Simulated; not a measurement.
How Ga₂Cu stores the work of compression

Method: DFT PBEsol, scalar-relativistic, plane waves, PAW. Settings: 420 eV cutoff, 16×16×8 k-mesh, Gaussian smearing of 0.10 eV, no spin polarisation.

Starting point, cell and atoms relaxed:

```yaml
crystal:
  lattice:
    - [2.80406, 0.00000, 0.00000]
    - [0.00000, 2.80406, 0.00000]
    - [0.00000, 0.00000, 5.74257]
  atoms:
    - { symbol: Ga, position: [0.50000, 0.50000, 0.28327] }
    - { symbol: Ga, position: [0.50000, 0.50000, 0.71673] }
    - { symbol: Cu, position: [0.00000, 0.00000, 0.00000] }
```

Cell and atoms were relaxed at each target pressure within the start's symmetry (P4/mmm), at zero temperature; other phases can be more stable under pressure. H = E + PV with P the target; E is the free energy at the smearing used, whose derivative the pressure is, per atom and counted from zero pressure.

```csv
P (GPa),V (Å³/atom),E − E0 (meV),H − H0 (meV)
0,15.051,0.0,0.0
3,14.601,4.1,277.5
8,13.994,24.6,723.3
15,13.335,71.2,1319.7
30,12.340,207.9,2518.4
60,11.081,551.3,4701.1
```

Question: Thermodynamics gives dH/dP = V along a relaxed path. Integrate V over P by the trapezoid rule and compare with the computed enthalpies.

Answer: With 1 eV/Å³ = 160.22 GPa, each step adds the mean volume times ΔP / 160.22:
| P (GPa) | ∫V dP (meV) | H − H0 (meV) | difference (meV) |
| --- | --- | --- | --- |
| 3 | 277.6 | 277.5 | 0.1 |
| 8 | 723.8 | 723.3 | 0.5 |
| 15 | 1320.8 | 1319.7 | 1.1 |
| 30 | 2522.7 | 2518.4 | 4.3 |
| 60 | 4715.4 | 4701.1 | 14.3 |

V(P) curves upward, so the trapezoid rule runs high; integrating a smooth curve through the same points (P as a polynomial of degree 4 in ln V) puts that excess at about 14.0 meV at 60 GPa, against the 14.3 meV found.

Question: At 60 GPa, how much of the enthalpy change is stored energy and how much is the PV term?

Answer: E rises by 551 meV/atom and PV is 60 × 11.081 / 160.22 = 4150 meV/atom, so PV makes 88 % of ΔH. So between rival structures at high pressure a small difference in volume can outweigh the difference in energy: 1 % of this volume is worth 41.5 meV/atom at this pressure.

Question: What bulk modulus do the lowest pressures give, and how is the compression shared among the axes?

Answer: From the pressures that the runs reached, -3.00 GPa (15.596 Å³) and 3.00 GPa (14.601 Å³), B = −ΔP/Δln V = 6.00 / 0.0659 = 91 GPa, a mean over that range. The linear compressibilities −Δln(length)/ΔP are 4.16 along a, 4.16 along b, 2.67 along c (in TPa⁻¹). With fixed angles they add up to 1/B: 10.99 against 10.99. Softest: a and b, at 38 % of the volume change per axis.

Cost: 7 of the runs behind this (inputs of 3 atoms) took 50 to 71 s of wall time each (median 54 s), on one thread of Arm Neoverse V2. Among them: PBEsol cell relaxation, 59 s. Launch command: `dft run input.yaml --threads 1 --pin off --max-ram 2560MiB --backend cpu --events-out ev --progress --plain --runs-dir out`. The hosts were shared, and the program was a development build.
